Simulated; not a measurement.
A surface is cut from this relaxed crystal of InAgO$_{2}$:

```
CELL_PARAMETERS angstrom
1.66866 0.96340 6.36135
-1.66866 0.96340 6.36135
0.00000 -1.92680 6.36135
ATOMIC_POSITIONS crystal
In 0.50000 0.50000 0.50000
Ag 0.00000 0.00000 0.00000
O 0.11002 0.11002 0.11002
O 0.88998 0.88998 0.88998
```

Miller indices refer to the conventional cell of R-3m (No. 166), a = 3.337 Å, b = 3.337 Å, c = 19.084 Å, α = 90.00°, β = 90.00°, γ = 120.00°. The bulk's gap is 0.21 eV.

Consider the (001) slab of 8 planes, 10.6 Å thick with 15 Å of vacuum as cut; outer planes Ag (top) and O (bottom), all atoms relaxed.

Computed with DFT PBE, scalar-relativistic, plane waves, PAW. Cutoff 420 eV; k points 12×12×1 on the computed 8-atom cell (Γ-centred); Gaussian smearing, width 0.05 eV; no spin polarisation. A dipole correction removes the field between periodic images along c.

Q: Estimate the surface energy (mean of both faces).

A: 1.52 J/m².

Q: Estimate the gap of the slab on the mesh.

A: None (metal or semimetal).

Q: Estimate the work function.

A: 4.65 eV (top), 8.03 eV (bottom).

Q: Give the dipole of the slab along +c, per cell.

A: 0.18 e·Å.

Q: The top two planes lie 2.100 Å apart in the bulk. How does relaxation change this?

A: The spacing becomes 2.196 Å (+4.6 %).

Spin polarisation was left out, and a magnetic state may lie lower. Gaps are read on the k points sampled, so a band crossing between them can be missed.

Wall times, where recorded: PBE single point (2 runs, 4 to 8 atoms), 21 to 27 s each; PBE cell relaxation (4 atoms), 1.9 min; PBE relaxation (8 atoms), 2.3 min. They ran on one thread (processor not recorded). The times give a sense of scale, and aren't a controlled comparison. The program was a development build.
